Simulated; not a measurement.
# ZrS: response to strain

ZrS is deformed so: z strained by +3 % at fixed volume. What stress and forces result, by LAPW, PAW and all-electron datasets made for the crystal?

The COD entry's cell or inner coordinates are ideal or old and differ from later refinements, so a difference from it is no clean test against experiment.

Method: DFT PBE, scalar-relativistic.

**1. Starting point**

It takes space group Fm-3m (No. 225, cubic). The conventional cell has a = 5.250 Å, b = 5.250 Å, c = 5.250 Å, α = 90.00°, β = 90.00°, γ = 90.00°. Zr (site symmetry m-3m) is surrounded by 6 S at 2.62 to 2.63 Å. Around S (site symmetry m-3m) lie 6 Zr at 2.62 to 2.63 Å.

Coordinates:

```cif
data_structure
_symmetry_space_group_name_H-M 'Fm-3m'
_symmetry_Int_Tables_number 225
_cell_length_a 5.2500
_cell_length_b 5.2500
_cell_length_c 5.2500
_cell_angle_alpha 90.000
_cell_angle_beta 90.000
_cell_angle_gamma 90.000
_cell_volume 144.70
loop_
_atom_site_label
_atom_site_type_symbol
_atom_site_symmetry_multiplicity
_atom_site_Wyckoff_symbol
_atom_site_fract_x
_atom_site_fract_y
_atom_site_fract_z
_atom_site_occupancy
Zr1 Zr 4 a 0.00000 0.00000 0.00000 1
S1 S 4 b 0.50000 0.00000 0.00000 1
```

The file gives the conventional cell by its symmetry; the runs use the cell typed in the input.

Atoms are numbered in the order of the input: Zr1, S2.

**2. After the deformation**

Space group Fm-3m before, I4/mmm after.

**3. LAPW, all electrons**

Contents of input.yaml:

```yaml
crystal:
  lattice:
    - [0.0, 2.5864893553, 2.70375]
    - [2.5864893553, 0.0, 2.70375]
    - [2.5864893553, 2.5864893553, 0.0]
  atoms:
    - { symbol: Zr, position: [0.0, 0.0, 0.0] }
    - { symbol: S, position: [0.5, 0.5, 0.5] }
kpoints:
  mp_grid: { grid: [9, 9, 9] }
scf:
  occupations: { method: fermi_dirac, width: 0.03 }
hamiltonian:
  xc: pbe
  pseudopotentials: { kind: all_electron, lapw: { basis_error: 0.0005 } }
output:
  forces: true
  stress: true
  eigenvalues: true
```

Run with:

```sh
$ dft run input.yaml --threads 1 --pin off --max-ram 2048MiB --backend cpu --events-out ev --progress --plain --runs-dir out
```

**4. PAW on the default files**

input.yaml: that of step 3 with these lines changed.

```diff
@@ -14,3 +14,3 @@
   xc: pbe
-  pseudopotentials: { kind: all_electron, lapw: { basis_error: 0.0005 } }
+  pseudopotentials: { kind: paw }
 output:
@@ -19 +19,2 @@
   eigenvalues: true
+  efg: { contact_densities: true }
```

**5. All-electron PAW on datasets made for the crystal**

input.yaml: that of step 4 with these lines changed.

```diff
@@ -14,3 +14,3 @@
   xc: pbe
-  pseudopotentials: { kind: paw }
+  pseudopotentials: { kind: all_electron, datasets: crystal }
 output:
```

(Steps that only read results are left out.)

Q: Predict the outcome of this session. Wanted: pressure; largest shear or deviatoric stress.

The runs gave:

| quantity | value |
| --- | --- |
| pressure | LAPW -0.95, PAW -0.99, crystal datasets -0.96 GPa |
| largest shear or deviatoric stress (LAPW) | 6.62 GPa |

The largest part of the stress beyond the pressure is 6.62 GPa in size, in the zz component; the atoms are carried along and not relaxed. No run of the undeformed cell stands beside it, so pressure and stress hold what the given cell had before the change, as far as its symmetry allows. PAW: stress within 0.05 GPa of LAPW. Crystal datasets: stress within 0.01 GPa of LAPW.

Run times: 3 timed runs behind this (inputs of 2 atoms) took 1.7 to 4.9 s of wall time each, on one thread of AMD EPYC 9R45 (Zen 5). The hosts were shared, and the program was a development build.
